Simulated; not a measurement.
## How much do the gradients of H7Se2NO6 depend on the method?

Cell: a Materials Project structure (computed, not necessarily an observed phase), atoms as given.

Space group P2_12_12_1 (No. 19); a = 5.9161, b = 6.5051, c = 17.9508 Å.

```
site  Wyckoff  site symmetry       x       y       z
  H1       4a              1  0.1043  0.5854  0.1808
  H5       4a              1  0.8811  0.5280  0.1241
  H9       4a              1  0.8886  0.4383  0.2135
 H13       4a              1  0.0681  0.3439  0.1488
 H17       4a              1  0.3491  0.5371  0.8641
 H21       4a              1  0.2355  0.6934  0.9982
 H25       4a              1  0.0154  0.2655  0.7805
Se29       4a              1  0.5104  0.4279  0.0093
Se33       4a              1  0.9552  0.5572  0.8553
   N       4a              1  0.9853  0.4745  0.1671
 O41       4a              1  0.7007  0.5994  0.0446
 O45       4a              1  0.8242  0.6921  0.7872
 O49       4a              1  0.5376  0.4469  0.9145
 O53       4a              1  0.2393  0.5903  0.8235
 O57       4a              1  0.2439  0.5528  0.0250
 O61       4a              1  0.9214  0.2952  0.8271
```

One atom of each set is listed.

First run. Method: Kohn–Sham DFT, PBE, plane waves and PAW, scalar-relativistic, 420 eV cutoff, Γ-centred 4×4×2 k-points, Fermi–Dirac smearing 0.02 eV.

| site | V_zz (10²¹ V/m²) | η |
| --- | --- | --- |
| H5 | 2.43 | 0.03 |
| H9 | 2.82 | 0.01 |
| H17 | 2.00 | 0.19 |
| H21 | 2.06 | 0.15 |
| H25 | 2.34 | 0.14 |
| Se29 | -35.2 | 0.32 |
| Se33 | -35.1 | 0.31 |
| N | -0.63 | 0.20 |
| O41 | 13.52 | 0.12 |
| O45 | 14.46 | 0.07 |
| O49 | 13.93 | 0.27 |
| O53 | 13.08 | 0.98 |
| O57 | 12.61 | 0.88 |
| O61 | 12.90 | 0.90 |

Second run. The same atoms and settings, except that the functional is r2SCAN and the cutoff is 500 eV.

Task: Given the first result, estimate the second.

Result: 

```tsv
site	V_zz	η	change of V_zz
H5	2.35	0.02	-0.08
H9	2.75	0.01	-0.07
H17	1.89	0.21	-0.11
H21	1.96	0.17	-0.10
H25	2.24	0.15	-0.10
Se29	-37.2	0.32	-2.01
Se33	-37.4	0.31	-2.25
N	-0.65	0.22	-0.02
O41	14.36	0.10	+0.84
O45	15.25	0.08	+0.79
O49	14.69	0.25	+0.76
O53	13.65	0.98	+0.57
O57	13.26	0.88	+0.65
O61	13.56	0.89	+0.66
```

The largest change of V_zz is on Se33, from -35.1 to -37.4. In per cent, |V_zz| changes by -6 to -2 on H, +6 on Se, +3 on N, +4 to +6 on O (all sites that start above 0.5). The table leaves out 2 of the 16 sites, with |V_zz| up to 2.95; their tensors move by 0.08 at most along any direction. The statements above cover all sites.

The lattice is static: at room temperature ammonium may turn and average the couplings of its hydrogen.
For the first run: The largest force is 0.3 eV/Å, so the atoms aren't at the calculated equilibrium and relaxing them would move these values.
For the second run: At this cell the principal stresses reach 5 GPa in size with r2SCAN, which can matter for small gradients. The largest force is 1.0 eV/Å, so the atoms aren't at the calculated equilibrium and relaxing them would move these values.

Cost: of two timed runs behind this (inputs of 64 atoms), the shorter took 15 min of wall time and the longer 32 min, on one thread of Arm Neoverse N1. Launch command: `dft run input.yaml --threads 1 --pin off --max-ram 3072MiB --backend cpu --events-out ev --progress --plain --runs-dir out`. The hosts were shared, so the times are rough. The program was a development build.
